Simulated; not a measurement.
F interstitial in ZnS

Computed with DFT PBE, scalar-relativistic, plane waves, PAW. Settings: 420 eV cutoff, 2×2×2 k-mesh, shifted by half a step, Gaussian smearing of 0.01 eV, collinear spin in charge 0 alone.

Host crystal, relaxed:

```yaml
crystal:
  lattice:
    - [0.00000, 2.72115, 2.72115]
    - [2.72115, 0.00000, 2.72115]
    - [2.72115, 2.72115, 0.00000]
  atoms:
    - { symbol: Zn, position: [0.00000, 0.00000, 0.00000] }
    - { symbol: S, position: [0.25000, 0.25000, 0.25000] }
```

Supercell of 32 atoms, rows in host cell vectors: 1 1 1; 1 1 -3; -3 1 1. Atoms relax at the host's cell from a start displaced at random by 0.06 Å near the defect, so other minima may exist. The cell is small, so energies carry finite-size errors of tenths of an eV. The host's Kohn–Sham gap is 2.02 eV. Atoms are taken from and returned to the elements' standard states. Charged cells are corrected for image charges with the computed static dielectric tensor (mean 9.4) and aligned with the host's potential at far atoms (alignment terms reach 0.18 eV; the program doubts the alignment in some charges, where it is up to 0.18 eV). No band-filling term is added, and the Fermi level counts from the host's valence band top.

Defect: F interstitial at (0.500, 0.500, 0.500) of the host cell.

(1) What is the formation energy of the neutral defect?

(2) Does the neutral defect carry a moment, and how do its surroundings relax?

(3) Charges 0, -1 were computed. Which is stable where in the gap?

Answers

(1) -0.18 eV.

(2) It changes the cell's moment by 1.00 μB. The nearest neighbours before are 4 S at 2.36 Å, 6 Zn at 2.72 Å; after relaxation the atoms near the site are 1 Zn at 1.99 Å, 1 Zn at 2.19 Å, 1 S at 2.46 Å, 2 Zn at 2.80 Å, 2 S at 2.89 Å; the largest move is 2.02 Å.

(3) Among the charges computed the stable one is -1 at the valence band top and stays so across the gap. Other sites of the defect weren't tried. Levels between neighbouring charges: (0/-1) -0.34 eV.

Run times: 6 of the runs behind this (inputs of 2 to 33 atoms) took 3.8 s to 16 min of wall time each (median 21 s), on 1 to 10 threads of Arm Neoverse V1 or Intel Xeon Platinum 8259CL (Skylake/Cascade Lake), where recorded. Among them: PBE single point (32 atoms), 16 s on 4 threads; PBE relaxation (2 runs, 33 atoms), 3 to 16 min each on 4 threads. Launch command of the longest: `dft run input.yaml --threads 4 --pin off --max-ram 10240MiB --backend cpu --events-out ev --progress --plain --runs-dir out`. Each time covers all that its run computed. Some machines were shared, and the program was a development build.
